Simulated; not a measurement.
# TiRh: the effect of functional

TiRh:

```
Rh Ti
1.0
     3.05161    0.00000    0.00000
     0.00000    3.05161    0.00000
     0.00000    0.00000    3.05161
Rh Ti
1 1
Direct
  0.00000 0.00000 0.00000
  0.50000 0.50000 0.50000
```

The cell comes from a database or a generator and needn't be the stable form of this composition.

The cell isn't the ideal one: volume scaled by 0.94.

Alike in all runs:

```yaml
Program: an electronic-structure code
Task: single point
Potentials_or_basis: built-in PAW
k_mesh: 9 × 9 × 9
Occupations: fermi-dirac, width 0.05 eV
Spin: no spin polarisation
```

| functional | cutoff | pressure (GPa) |
| --- | --- | --- |
| LDA | 420 eV (not typed: the program's choice for these potentials) | -1.5 |
| PBEsol | 420 eV (not typed: the program's choice for these potentials) | ? |
| r2SCAN | 500 eV (not typed: the program's choice for these potentials) | 8.5 |

Task: What does the run with functional PBEsol give?

Result: Pressure 4.3 GPa.

Caveats: the PAW data sets come from PBE, with cores solved anew for the run's functional, which leaves a small shift of forces and pressure.

Wall-clock times with 2 atoms in the input: LDA single point, 2.6 s; PBEsol single point, 3 s; r2SCAN single point, 4.9 s. They ran on 2 threads of Intel Xeon at 2.5 GHz (Skylake/Cascade Lake). The times give a sense of scale, and aren't a controlled comparison. The hosts were shared, so the times are rough. The program was a development build.
